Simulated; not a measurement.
## Lu on an Al site in AlN

Level of theory: PBEsol, no spin polarisation, scalar-relativistic; plane waves to 420 eV (PAW set soft_2), k-mesh 2×2×2 shifted by half a step.

The relaxed host crystal (Kohn–Sham gap 4.09 eV):

```cif
data_structure
_symmetry_space_group_name_H-M 'P 1'
_symmetry_Int_Tables_number 1
_cell_length_a 3.1138
_cell_length_b 3.1138
_cell_length_c 4.9836
_cell_angle_alpha 90.000
_cell_angle_beta 90.000
_cell_angle_gamma 120.000
_cell_volume 41.85
loop_
_atom_site_label
_atom_site_type_symbol
_atom_site_fract_x
_atom_site_fract_y
_atom_site_fract_z
_atom_site_occupancy
Al1 Al 0.66667 0.33333 0.49902 1
Al2 Al 0.33333 0.66667 0.99902 1
N1 N 0.66667 0.33333 0.88098 1
N2 N 0.33333 0.66667 0.38098 1
```

Supercell of 36 atoms, rows of the matrix [[-2,-1,-1],[1,2,-1],[1,-1,-1]] times the cell vectors; Lu on an Al site at (0.667, 0.333, 0.499) in fractions of the cell above. Atoms are relaxed at the host's cell.

Distances from the Lu atom (Å), by shell of the perfect crystal:

```csv
shell,perfect crystal,"relaxed, charge 0"
4 N,1.89,2.10 (2.10 to 2.13)
6 Al,3.07,3.13 (3.11 to 3.15)
1 N,3.08,3.01
6 Al,3.11,3.14
```

| charge | gap of the cell on the mesh (eV) | carriers |
| --- | --- | --- |
| 0 | 4.85 | none in the bands |

On this mesh the host's own supercell has a gap of 5.15 eV.

Formation energy of the neutral defect: 0.87 eV, taking atoms from and to the elements' standard states (no corrections for gases), so it belongs to those chemical potentials alone.

Relaxed cell at charge 0:

```
AlN Lu_Al charge 0
1.0
    -4.6707   -2.6966   -4.9836
     0.0000    5.3932   -4.9836
     4.6707   -2.6966   -4.9836
Lu Al N
1 17 18
Direct
  0.2800 0.9466 0.2800
  0.2797 0.2804 0.9410
  0.9410 0.9464 0.6137
  0.2797 0.6077 0.6137
  0.9410 0.2804 0.2797
  0.6137 0.9464 0.9410
  0.9458 0.6125 0.9458
  0.6112 0.2778 0.6112
  0.6137 0.6077 0.2797
  0.2205 0.8871 0.8831
  0.2200 0.2278 0.5611
  0.8831 0.8871 0.2205
  0.2205 0.5498 0.2205
  0.8893 0.2227 0.8893
  0.5611 0.8867 0.5611
  0.8893 0.5560 0.5560
  0.5611 0.2278 0.2200
  0.5560 0.5560 0.8893
  0.1373 0.8040 0.1373
  0.1513 0.1499 0.8205
  0.8205 0.8179 0.4832
  0.1513 0.4871 0.4832
  0.8205 0.1499 0.1513
  0.4832 0.8179 0.8205
  0.8176 0.4843 0.8176
  0.4816 0.1483 0.4816
  0.4832 0.4871 0.1513
  0.4464 0.1130 0.0768
  0.4289 0.4281 0.7615
  0.0768 0.1130 0.4464
  0.4464 0.7435 0.4464
  0.0942 0.4236 0.0942
  0.7615 0.0955 0.7615
  0.0942 0.7609 0.7570
  0.7615 0.4281 0.4289
  0.7570 0.7609 0.0942
```

Caveats: semilocal functionals make gaps too small, which shifts levels too; small supercell, so energies and levels can be off by tenths of an eV; the atoms kept the symmetry of the start, so a distorted state could lie lower.

Time and hardware: 4 of the runs behind this (inputs of 4 to 36 atoms) needed 1.1 to 22 s of wall time each, on 8 threads of Arm Neoverse V1. For example: PBEsol single point (36 atoms), 2.4 s; PBEsol cell relaxation (4 atoms), 3 s; PBEsol relaxation (36 atoms), 22 s. Launch command: `dft run input.yaml --threads 8 --pin off --max-ram 16384MiB --backend cpu --events-out ev --progress --plain --runs-dir out`. This isn't a like-for-like benchmark. The machines were shared with other jobs. The program was a development build.
